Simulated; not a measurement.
ScAs: reading a single point

```
Sc As
1.0
     0.00000    2.78468    2.78468
     2.78468    0.00000    2.78468
     2.78468    2.78468    0.00000
Sc As
1 1
Direct
  0.00000 0.00000 0.00000
  0.50000 0.50000 0.50000
```

The numbers come from plane-wave PAW DFT: r2SCAN, no spin polarisation, 500 eV, 8×8×8 Γ-centred k points, gaussian occupations (width 0.0799 eV). Nothing was relaxed.

**Question.** Is the cell too large or too small?

**Answer.** The pressure is -4.2 GPa (compression positive), so with the atoms held at these fractions the cell would first shrink.

**Question.** Which element gives electrons and which takes them?

**Answer.** Bader charges in e: Sc +1.70, As -1.70. In the mean Sc gives up most and As takes most.

**Question.** What happens at the Fermi level?

**Answer.** It is a metal, with about 0.13 states/eV a cell as the mean within 0.25 eV of the Fermi level, mostly As p (56 %) and Sc d (42 %).

**Question.** Describe some of the short contacts.

**Answer.** Sc–As at 2.78 Å: least valence density 0.24 e/Å³ and ELF 0.25 there. Both are smooth PAW fields, read partly inside the augmentation spheres.

Origin: a database entry at a rescaled volume.

The run behind this (2 atoms in its input) needed 13 s on one thread (processor not recorded). The program was a development build.
